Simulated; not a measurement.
A point defect in AlP

Computed with an electronic-structure code, DFT PBE, scalar-relativistic, plane waves, PAW. Settings: 420 eV cutoff, 2×2×2 k-mesh, shifted by half a step, Gaussian smearing of 0.01 eV, collinear spin.

Host crystal, relaxed:

```
Al P
1.0
     3.88762    0.00000    0.00000
    -1.94381    3.36678    0.00000
     0.00000    0.00000    6.38084
Al P
2 2
Direct
  0.33333 0.66667 0.00005
  0.66667 0.33333 0.50005
  0.33333 0.66667 0.37495
  0.66667 0.33333 0.87495
```

Supercell of 36 atoms, rows in host cell vectors: 1 -1 1; 1 2 1; -2 -1 1. Atoms relax at the host's cell from a start displaced at random by 0.06 Å near the defect, so other minima may exist. The cell is small, so energies carry finite-size errors of tenths of an eV. The host's Kohn–Sham gap is 1.96 eV. Atoms are taken from and returned to the elements' standard states. Charged cells are corrected for image charges with the computed static dielectric tensor (mean 10.5) and aligned with the host's potential at far atoms (alignment terms reach 0.27 eV). No band-filling term is added, and the Fermi level counts from the host's valence band top.

Starting moments were lost in some runs.

The defect is an interstitial at (0.000, 0.000, 0.429) of the host cell.

| charge | E_f at the valence band top (eV) | over the neutral state (eV) | moment (μB) | largest move (Å) | atoms near the site |
| --- | --- | --- | --- | --- | --- |
| +1 | 0.46 | -1.49 | 0.00 | 0.47 | 3 P at 2.29 Å, 3 Al at 2.54 Å |
| 0 | 1.95 | 0.00 | 0.50 | 1.06 | 3 P at 2.39 Å, 3 Al at 2.75 Å, 2 Al at 2.77 Å, 1 Al at 2.78 Å |

Among the charges computed the stable one is +1 at the valence band top, changing to 0 at 1.49 eV. In charge 0 the cell has partly filled bands: a level of the defect may be part filled, the carrier may sit in the host's bands, or levels may cross between the k points, so transitions that involve it are doubtful. Other sites of the defect weren't tried. Fractional moments come from partly filled bands of the small cell.

Task: Which element is it? Judge by the nearest distance in charge 0 and covalent radii.
A. Hf
B. Cu
C. Re
D. Nb
E. S

Result: B. The nearest neighbour is P at 2.39 Å, and the summed covalent radii with P are 2.39 Å for Cu, 2.82 Å for Hf, 2.71 Å for Nb, 2.58 Å for Re, 2.12 Å for S, so Cu fits best. Bonds can miss such sums by a tenth of an ångström or more.

This wurtzite form isn't the usual stable structure of the compound.

Cost: 6 of the runs behind this took 1.9 s to 5.4 min of wall time each (median 8.6 s), on 1 to 4 threads of AMD EPYC 7R43 (Zen 3) or Arm Neoverse V2 (where recorded). For example: PBE single point (36 atoms), 12 s on 4 threads; PBE relaxation (2 runs, 37 atoms), 4.5 to 5.4 min each on 4 threads. Launch command of the longest: `dft run input.yaml --threads 4 --pin off --max-ram 10240MiB --backend cpu --events-out ev --progress --plain --runs-dir out`. Each time covers all that its run computed. Some machines were shared with other jobs. The program was a development build.
